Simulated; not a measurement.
# Calculated with an electronic-structure code: ScPd3, relaxation

Input:

```yaml
crystal:
  lattice:
    - [4.003169, 0.0, 0.0]
    - [0.0, 4.003169, 0.0]
    - [0.0, 0.0, 4.003169]
  atoms:
    - { symbol: Pd, position: [0.0, 0.5, 0.5] }
    - { symbol: Pd, position: [0.5, 0.0, 0.5] }
    - { symbol: Pd, position: [0.5, 0.5, 0.0] }
    - { symbol: Sc, position: [0.0, 0.0, 0.0] }
  symmetry: { tolerance: 0.0003 }
kpoints:
  mp_grid: { grid: [5, 5, 5], shift: [0, 0, 0] }
magnetization:
  spin_polarized: false
scf:
  occupations: { method: methfessel_paxton, width: 0.005 }
  eigensolver: { kind: davidson }
hamiltonian:
  pseudopotentials: { kind: paw }
  xc: pbe
basis:
  ecutwfc: 420
  precision: f64
output:
  forces: true
  stress: true
  eigenvalues: true
relax:
  max_steps: 40
  cell: {}
```

Run with:

```bash
dft run input.yaml --threads 1 --pin off --max-ram 2560MiB --backend cpu --events-out ev --progress --plain --runs-dir out
```

Origin of the cell: a database entry, scaled a little.

Output (shortened):

```
Pseudopotentials: kind: paw
Pseudopotential: Pd, paw, valence charge 18, recommended cutoff 420 eV (normal), Pd.paw
Pseudopotential: Sc, paw, valence charge 11, recommended cutoff 420 eV (normal), Sc.paw
Functional definition: PBE
  exchange = pbe_x(kappa = kappa, mu = beta*pi^2/3)
  correlation = pbe_c(beta = beta)
Crystal: 4 atoms, lattice volume = 64.152 Å³
Basis set: ecut = 420 eV, 1237 PW (Γ), exchange–correlation on 54×54×54 points (8 copies of the dense FFT grid, shifted against one another)
Bands: 39, of which v1, the nominal top of the filled ones, is band 33 counted from 1 (32 counted from 0)
Symmetry: 48 space group operations
Space group: Pm-3m (ITA 221), of the structure as read, at distance tolerance 1.2e-3 Å
k-points: 10 of 125
[… 4 lines left out …]
Initial density: superposition of atomic densities (neutral atoms: chi_scale 0, normalization atom), corrected by the library's trained network
Functional: x = pbe(κ = 0.804, μ = 0.219515), c = pbe(β = 0.066725)
SCF iter   1: F=—  HF=-23057.771434 eV  Δρ=7.14e-3  dr2=4.77e-2
SCF iter   2: F=—  HF=-23057.766679 eV  S|Δr|=    0.00e0  Δρ=3.47e-3  dr2=1.32e-2
SCF iter   3: F=—  HF=-23057.767409 eV  S|Δr|=    0.00e0  Δρ=4.47e-3  dr2=1.57e-2
SCF iter   4: F=—  HF=-23057.765812 eV  S|Δr|=    0.00e0  Δρ=2.10e-3  dr2=4.11e-3
SCF iter   5: F=—  HF=-23057.765728 eV  S|Δr|=    0.00e0  Δρ=6.37e-4  dr2=4.14e-4  defer=1
SCF iter   6: F=—  HF=-23057.765740 eV  S|Δr|=    0.00e0  Δρ=1.10e-3  dr2=1.13e-3  recentre
SCF iter   7: F=—  HF=-23057.765736 eV  S|Δr|=    0.00e0  Δρ=1.10e-3  dr2=1.03e-3
SCF iter   8: F=—  HF=-23057.765725 eV  S|Δr|=    0.00e0  Δρ=7.87e-4  dr2=5.48e-4
SCF iter   9: F=—  HF=-23057.765713 eV  S|Δr|=    0.00e0  Δρ=1.51e-5  dr2=2.20e-7
SCF iter  10: F=—  HF=-23057.765741 eV  S|Δr|=    0.00e0  Δρ=2.92e-5  dr2=7.67e-7
SCF iter  11: F=—  HF=-23057.765741 eV  S|Δr|=    0.00e0  Δρ=1.57e-5  dr2=1.92e-7
SCF iter  12: F=—  HF=-23057.765741 eV  S|Δr|=    0.00e0  Δρ=1.27e-5  dr2=1.26e-7
SCF iter  13: F=-23057.765741 eV  HF=-23057.765741 eV  S|Δr|=    0.00e0  Δρ=4.04e-6  dr2=1.21e-8
relax step   1: F+E_penalty+E_count = -23057.765741 eV  Δ(F+E_penalty+E_count) = +0.000e0 eV  max|allowed force component| = 0.0 eV/Å  Δτ_max = 0.0000 Å  P = -0.074 GPa  Ω = 64.152 Å³  (13 SC […]
relax step   2: F+E_penalty+E_count = -23057.765764 eV  Δ(F+E_penalty+E_count) = -2.374e-5 eV  max|allowed force component| = 0.0 eV/Å  Δτ_max = 0.0000 Å  P = +0.073 GPa  Ω = 64.085 Å³  energ […]
relax step   3: F+E_penalty+E_count = -23057.765760 eV  Δ(F+E_penalty+E_count) = +4.123e-6 eV  max|allowed force component| = 0.0 eV/Å  Δτ_max = 0.0000 Å  P = -0.000 GPa  Ω = 64.118 Å³  energ […]
relax step   4: F+E_penalty+E_count = -23057.765760 eV  Δ(F+E_penalty+E_count) = -3.289e-9 eV  max|allowed force component| = 0.0 eV/Å  Δτ_max = 0.0000 Å  P = -0.001 GPa  Ω = 64.118 Å³  stress off target by 5.79e-4 GPa […]
SCF 4 converged in 9 iterations: F = -23057.765760 eV  dr2 = 3.05e-11
basis re-selected at this cell: Δ(F+E_penalty+E_count) = -3.289e-9 eV, ΔP = -0.001 GPa vs the last step (what re-selecting the basis moved, of the pressure what is left beyond the Pulay corre […]
SCF converged after 9 iterations
Stability not checked: this state was not tested for a lower state beside it, because cold or Methfessel-Paxton smearing, or corrected tetrahedra, fill the levels in a way that the test cannot read (fill_not_monotonic; […]
Free energy (F): -23057.765760 eV
Harris-Foulkes:  -23057.765760 eV  (|F-HF|=2.55e-11)
Internal energy: -23057.765424 eV  (E = F + TS)
E sigma→0 (E₀):  -23057.765676 eV
Entropy (-TS):   -0.000336 eV (-0.084 meV/atom)
Fermi energy:    17.126721 eV
--- Per-component energies (eV) ---
  E_band       = -627.907819
  E_kinetic    = 1805.821945
  E_local      = -6537.075725  (includes V_loc(G=0)·N_el)
  E_nonlocal   = 730.031435
  E_hartree    = 2622.593389
  E_xc         = -613.194998
  E_vxc        = -767.777461  (∫ρ·V_xc dr)
  E_paw        = -12205.498898  (= ΣΔE_a)
  E_vpaw       = -1104.095065  (= ΣTr[D̂ρ^β])
  E_aug_tail   = 0.000707  (compensation charges beyond the density's cutoff)
  E_ewald      = -8860.443278
  E_smearing   = -0.000336  (= −TS)
  Σ components = -23057.765760   (vs F -23057.765760, Δ=0.00e0)
--- Forces (eV/Å), atoms counted from 1 ---
  atom   1  Pd     0.000000     0.000000    -0.000000
  atom   2  Pd     0.000000     0.000000     0.000000
  atom   3  Pd     0.000000    -0.000000     0.000000
  atom   4  Sc     0.000000     0.000000     0.000000
  max |Σ_I F_I| component: 0.0 eV/Å
--- Stress (GPa, compression-positive) ---
       -0.000579      -0.000000       0.000000
       -0.000000      -0.000579       0.000000
        0.000000       0.000000      -0.000579
  P = ⅓ Tr σ = -0.0006 GPa (-0.006 kbar)
--- Relaxed structure (3 steps of the walk, 3 accepted, 1 SCFs on fresh bases) ---
  F+E_penalty+E_count = -23057.765760 eV   max|allowed force component| = 0.0 eV/Å   (the final SCF, on the basis selected at the relaxed cell)
  cell:  # Å, volume = 64.1184 Å³
    - [4.002465, 0.0, 0.0]
    - [0.0, 4.002465, 0.0]
    - [0.0, 0.0, 4.002465]
  atoms:
    - { symbol: Pd, position: [0.0, 0.5, 0.5] }
    - { symbol: Pd, position: [0.5, 0.0, 0.5] }
    - { symbol: Pd, position: [0.5, 0.5, 0.0] }
    - { symbol: Sc, position: [0.0, 0.0, 0.0] }
```

Caveats: no moments, though an odd count or open d shells may carry them; the k mesh is coarse if the cell is a metal; the relaxation held the start's symmetry, so the end may be a saddle point.

It ran for 4.5 s on 1 thread of Intel(R) Xeon(R) 6975P-C (Granite Rapids), with other jobs on the host, peak memory 0.39 GiB, from the program's own first density.
